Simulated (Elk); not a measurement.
**SrTl (Pm-3m): loss function against momentum transfer**

```
Sr Tl
1.0
     4.03200    0.00000    0.00000
     0.00000    4.03200    0.00000
     0.00000    0.00000    4.03200
Sr Tl
1 1
Direct
  0.00000 0.00000 0.00000
  0.50000 0.50000 0.50000
```

Conventional cell: a = 4.032 Å, b = 4.032 Å, c = 4.032 Å, α = 90.00°, β = 90.00°, γ = 90.00°. Around Sr (atom 1) lie 8 Tl at 3.49 Å. Tl (atom 2) is surrounded by 8 Sr at 3.49 Å.

Level of theory, where no other is named: LDA, all-electron APW+lo in Elk 11.2.3 with local patches, scalar-relativistic. k mesh 6×6×6, line width of 0.109 eV, RKmax 7.5. Cell and positions are as listed in the database, not relaxed.

Random-phase approximation with local fields up to 1.8 bohr⁻¹ and an energy cutoff (emaxrf) of 41 eV, q along [100], window to 30 eV, curves smoothed by a further Gaussian of 0.3 eV.

Question: Where does the highest loss peak inside the window lie at each momentum transfer?

Answer: 

```tsv
q (Å⁻¹)	peak (eV)	height
0.260	10.29	1.82
0.519	10.68	1.57
0.779	14.33	1.13
```

The highest peak can change from one feature to another as q grows.

Question: Tabulate −Im 1/ε(q, E).

Answer: 

```
E (eV)  q = 0.26  q = 0.52  q = 0.78
   0.8     0.023     0.030     0.038
   1.4     0.035     0.053     0.052
   2.0     0.041     0.049     0.088
   2.6     0.059     0.072     0.106
   3.2     0.105     0.114     0.086
   3.8     0.261     0.188     0.134
   4.4     0.204     0.201     0.154
   5.0     0.233     0.204     0.156
   5.6     0.270     0.246     0.193
   6.2     0.401     0.297     0.196
   6.8     0.487     0.307     0.199
   7.4     0.506     0.315     0.236
   8.0     0.528     0.337     0.255
   8.6     0.666     0.411     0.315
   9.2     0.953     0.607     0.442
   9.8     1.530     1.036     0.567
  10.4     1.810     1.459     0.634
  11.0     1.366     1.397     0.800
  11.6     0.802     0.910     0.871
  12.2     0.804     0.921     0.832
  12.8     0.668     0.741     0.718
  13.4     0.864     0.840     0.736
  14.0     1.104     1.151     1.046
  14.6     0.706     0.862     1.073
  15.2     0.406     0.536     0.769
  15.8     0.285     0.384     0.580
  16.4     0.202     0.272     0.490
  17.0     0.152     0.206     0.312
  17.6     0.167     0.192     0.270
  18.2     0.232     0.249     0.288
  18.8     0.283     0.306     0.345
  19.4     0.292     0.290     0.319
  20.0     0.416     0.377     0.379
  20.6     0.360     0.344     0.353
  21.2     0.336     0.344     0.348
  21.8     0.306     0.306     0.314
  22.4     0.306     0.308     0.317
  23.0     0.379     0.369     0.370
  23.6     0.273     0.261     0.261
  24.2     0.287     0.299     0.308
  24.8     0.327     0.348     0.341
  25.4     0.364     0.343     0.336
  26.0     0.443     0.439     0.431
  26.6     0.464     0.469     0.454
  27.2     0.437     0.429     0.422
  27.8     0.535     0.523     0.524
  28.4     0.777     0.746     0.732
  29.0     0.774     0.766     0.754
  29.6     0.905     0.882     0.852
```

Keep in mind: no spin-orbit coupling on heavy atoms; this read-out of Elk was held against a second program or published values on a few crystals only; spectra summed at the mesh points alone; local fields cut at few waves; the k mesh is coarse, so small wiggles aren't features, and a higher peak can lie above the window.

Timing: 3 timed runs behind this (inputs of 2 atoms) needed 3.5 to 3.8 min of wall time each, on one thread of Arm Neoverse V1. Launch command: `OMP_NUM_THREADS=1 elk`. The hosts were shared with other jobs, which can slow a run.
